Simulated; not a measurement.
**Notes on Li$_{2}$MnO$_{3}$**

```
CELL_PARAMETERS angstrom
2.43704 4.21646 0.00000
2.43704 -4.21646 0.00000
1.64833 0.00000 -4.68696
ATOMIC_POSITIONS crystal
Mn 0.16610 0.83390 0.00000
Mn 0.83390 0.16610 0.00000
Li 0.50000 0.50000 0.00000
Li 0.00000 0.00000 0.50000
Li 0.66170 0.33830 0.50000
Li 0.33830 0.66170 0.50000
O 0.21900 0.21900 0.77400
O 0.78100 0.78100 0.22600
O 0.57710 0.92950 0.77690
O 0.07050 0.42290 0.22310
O 0.42290 0.07050 0.22310
O 0.92950 0.57710 0.77690
```

Method: r2SCAN, collinear spin; PAW, plane waves to 500 eV, 5×5×4 Γ-centred mesh, fermi-dirac occupations (width 0.0121 eV), atoms fixed.

Magnetic state (reached from a saved solution, and it need not be the lowest): Mn1 up, Mn2 down.

Question: Is there a gap, and of what kind?

Answer: The gap is 2.82 eV, indirect or between spins (the least direct gap found is 2.84 eV). A semilocal functional usually gives too small a gap.

Question: What is the character of the valence top and the conduction bottom?

Answer: Within 0.7 eV of the edges, the states project mainly on O p (66 %) and Mn d (31 %) below the gap and on Mn d (74 %) and O p (22 %) above it.

Question: Is the cell too large or too small?

Answer: The pressure is 2.9 GPa (compression positive), so with the atoms held at these fractions the cell would first expand.

Question: How large are the moments?

Answer: Mn1 +2.47, Mn2 -2.47 μB of spin moment in small spheres round the atoms, which read low; net size 0.00 μB a cell.

Question: Describe some of the short contacts.

Answer: Mn–O at 1.89 Å: least valence density 0.82 e/Å³ and ELF 0.26 there. Li–O at 1.99 Å: least valence density 0.18 e/Å³ and ELF 0.04 there, a closed-shell (ionic or weak) contact. Both are smooth PAW fields, read partly inside the augmentation spheres.

Origin: a database entry at a rescaled volume.

The run behind this (12 atoms in its input) took 2.6 min of wall time on 2 threads of Arm Neoverse V1, with a peak memory of 1 GiB. Command: `dft run input.yaml --threads 2 --pin off --max-ram 5120MiB --backend cpu --events-out ev --progress --plain --runs-dir out`. The host was shared, and the program was a development build.
